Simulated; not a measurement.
LuSb:

```xyz
2
Lattice="0.0000 3.0393 3.0393 3.0393 0.0000 3.0393 3.0393 3.0393 0.0000" Properties=species:S:1:pos:R:3 pbc="T T T"
Lu    0.0000    0.0000    0.0000
Sb    3.0393    3.0393    3.0393
```

The cell is a database's computed one.

Base run:

| Property | Result |
| --- | --- |
| Program | unnamed code |
| Functional | PBEsol |
| Potentials or basis | built-in PAW |
| Cutoff | 420 eV (not typed: the program's choice for these potentials) |
| k mesh | 8 × 8 × 8 |
| Occupations | gaussian, width 0.1 eV |
| Spin | no spin polarisation |

Its results: band gap on the k mesh none (metal or under the smearing width); pressure -2.5 GPa.

Question: The run is repeated on the same cell with these changes: functional from PBEsol to PBE. What comes out?

Answer: Band gap on the k mesh none (metal or under the smearing width); pressure 0.5 GPa.

PBE binds less tightly than PBEsol, so the same cell stands under more pressure.

Caveats: the PAW data sets come from PBE, with cores solved anew for the run's functional, which leaves a small shift of forces and pressure (some runs).

Wall-clock times with 2 atoms in the input: PBE single point, 2.5 s; PBEsol single point, 2.8 s. They ran on one thread of Intel Xeon at 2.3 GHz. Each time covers all that its run computed. The hosts were shared, and the program was a development build.
